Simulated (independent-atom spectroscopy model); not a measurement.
Peak areas are calculated for a homogeneous solid (computed cross sections, dipole angular factors, TPP-2M paths, tabulated binding energies of the elements, no chemical shifts). The TPP-2M gap parameter is set to 0, which shortens the paths if the solid is an insulator. Listed are full shells bound by more than 14 eV, with kinetic energy above 150 eV and area above 1 % of the strongest (a doublet is listed only if both partners pass the cuts on binding and kinetic energy, and then whole if its stronger partner passes 1 %); Auger lines and the 2s levels of N, O and F are left out, and shallow levels are bands in real solids. Conditions: photon energy 1486.7 eV, 90° between source and analyser; density 3.632 g/cm³.

Task: Every element of the compound shows at least one peak. Which elements are present, and in what ratio?

```csv
binding energy (eV),relative intensity
20.1,5.7
21.6,3.0
38.9,3.4
111.5,6.6
134.2,28.5
136.0,19.7
270.0,42.5
280.3,21.7
358.7,18.5
532.0,100.0
```

In this model the signal per atom, relative to the largest, is 1.00 for the peak at 270.0, 0.0518 for the peak at 111.5, 0.588 for the peak at 532.0.

Result: SrBe₃O₄. Assignments: 20.1 Sr 4p3/2, 21.6 Sr 4p1/2, 38.9 Sr 4s, 111.5 Be 1s, 134.2 Sr 3d5/2, 136.0 Sr 3d3/2, 270.0 Sr 3p3/2, 280.3 Sr 3p1/2, 358.7 Sr 3s, 532.0 O 1s. Intensity over signal per atom gives Sr 42.5/1.00 ≈ 43, Be 6.6/0.0518 ≈ 130, O 100.0/0.588 ≈ 170, in the ratio 1 : 3 : 4.
